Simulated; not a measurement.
# Sensitivity of the gradients in BaReH9 to the input

Cell: a computed structure from the Materials Project (it need not be an observed phase), atoms as given.

Space group P6_3/mmc (No. 194); a = 5.2252, c = 9.6905 Å, γ = 120.00°.

```csv
site,Wyckoff,site symmetry,x,y,z
Ba,2a,-3m.,0.0000,0.0000,0.5000
Re,2c,-6m2,0.6667,0.3333,0.7500
H5,12k,.m.,0.5332,0.0664,0.8736
H9,6h,mm2,0.2994,0.1497,0.7500
```

One atom of each set is listed.

Reference run. Method: Kohn–Sham DFT, PBE, plane waves and PAW, scalar-relativistic, 420 eV cutoff, Γ-centred 6×6×3 k-points, Fermi–Dirac smearing 0.02 eV.

Problem. The input is changed as follows: `accuracy`: not typed → medium; `hamiltonian.pseudopotentials`: {kind: paw} → {kind: paw, source: dft}; `hamiltonian.hubbard`: not typed → {sites: [{species: Re, l: d, u_eff: 4.0}], double_counting: fll}. What happens to V_zz (10²¹ V/m²) and η?

Solution. 

```json
{"site": "Ba", "V_zz reference": "-2.83", "η reference": "0.00", "V_zz changed": "-2.70", "η changed": "0.00"}
{"site": "Re", "V_zz reference": "3.80", "η reference": "0.00", "V_zz changed": "3.42", "η changed": "0.00"}
{"site": "H5", "V_zz reference": "1.19", "η reference": "0.16", "V_zz changed": "1.16", "η changed": "0.16"}
{"site": "H9", "V_zz reference": "1.39", "η reference": "0.21", "V_zz changed": "1.35", "η changed": "0.22"}
```

The largest change of V_zz is on Re, from 3.80 to 3.42. In per cent, |V_zz| changes by -4 on Ba, -10 on Re, -3 on H (all sites that start above 0.5). The cutoff that the program takes moves with it, from 420 to 800 eV. The changed run reads another set of PAW files, with 96 valence electrons a neutral cell instead of 68. SCF iterations: 7 and 9.

On the reference run: Spin–orbit coupling is left out, which by the program's warning shifts gradients at and beside heavy atoms such as Re by some per cent, and by up to a factor of two.

Run times: of two timed runs behind this (inputs of 22 atoms), the shorter took 21 s of wall time and the longer 73 s, on one thread of Intel Xeon Platinum 8259CL (Skylake/Cascade Lake). Launch command: `dft run input.yaml --threads 1 --pin off --max-ram 2560MiB --backend cpu --events-out ev --progress --plain --runs-dir out`. The hosts were shared with other jobs. The program was a development build.
